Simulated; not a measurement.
Runs of the program on CdF2. Symmetry: Fm-3m, No. 225, cubic system. The conventional cell has a = 5.388 Å, b = 5.388 Å, c = 5.388 Å, α = 90.00°, β = 90.00°, γ = 90.00°. Cd (site symmetry m-3m) has 8 F at 2.33 Å as nearest neighbours. Around F (site symmetry -43m) lie 4 Cd at 2.33 Å.

```csv
task,level,cutoff (eV),basis error allowed,gap on the mesh (eV),pressure (GPa),V0 of scaled cells (Å³/atom),B0 (GPa)
equation of state,PBEsol,-,0.001 eV/atom,-,-,13.01,109
equation of state,r2SCAN,-,0.002 eV/atom,-,-,13.03,113
band structure,r2SCAN,293,0.002 eV/atom,3.83,0.0,-,-
band structure,PBEsol,293,0.002 eV/atom,2.96,(b),-,-
band structure,LDA,292,0.002 eV/atom,2.82,(a),-,-
```

Alike in all rows: potentials or basis all-electron LAPW, scalar-relativistic; no spin polarisation; cell as given; k mesh 9 × 9 × 9; smearing fermi-dirac 0.05 eV.

Fill in the values left out.

(a) -5.7; (b) -0.2.

A k mesh can miss the band edges, and the runs leave out spin-orbit coupling on Cd.

Not every run made on this cell is shown here.

Time and hardware: 5 timed runs behind this (inputs of 3 atoms) took 8.1 to 47 s of wall time each (median 9.6 s), on 2 threads of various AMD EPYC, Arm Neoverse and Intel Xeon processors. The hosts were shared, so the times are rough. The program was a development build.
